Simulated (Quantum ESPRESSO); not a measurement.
## HfPd: zone-centre phonons under several settings

```
CELL_PARAMETERS angstrom
3.30558 0.00000 0.00000
0.00000 3.30558 0.00000
0.00000 0.00000 3.30558
ATOMIC_POSITIONS crystal
Hf 0.00000 0.00000 0.00000
Pd 0.50000 0.50000 0.50000
```

The cell comes from a database or a generator and needn't be the stable form of this composition.

All runs used Quantum ESPRESSO 7.5; k mesh 8 × 8 × 8; relaxed cell; no spin polarisation.

| level | potentials | cutoff (eV) | occupations | volume (Å³/atom) | pressure (GPa) | lowest optical mode without the field (cm⁻¹) |
| --- | --- | --- | --- | --- | --- | --- |
| PBEsol | GBRV 1.5 PBEsol | 612 | gaussian, width 0.136 eV | 17.71 | 0.0 | 127 |
| PBE | JTH 2.0 PBE | 490 | gaussian, width 0.272 eV | 18.59 | 0.1 | 119 |
| LDA | JTH 2.0 LDA | 490 | methfessel-paxton, width 0.2 eV | ? | -0.2 | ? |

**Question.** What stands in the row left open?

**Answer.** Volume 17.19 Å³/atom; lowest optical mode without the field 134 cm⁻¹.

Caveats: the mesh is thin for the phonons of a metal; the cutoff is low for these files, which shifts pressure and relaxed volume (some runs).

For the row left open. Caveat: the mesh is thin for the phonons of a metal; the cutoff is low for these files, which shifts pressure and relaxed volume.

The runs don't all hold the same shells in valence.

Wall time of the runs: LDA phonon run, 4.1 min; PBEsol phonon run, 4.4 min; PBE phonon run, 5.8 min. They ran on one thread of Intel Xeon Platinum 8488C (Sapphire Rapids). This isn't a like-for-like benchmark. The hosts were shared with other jobs.
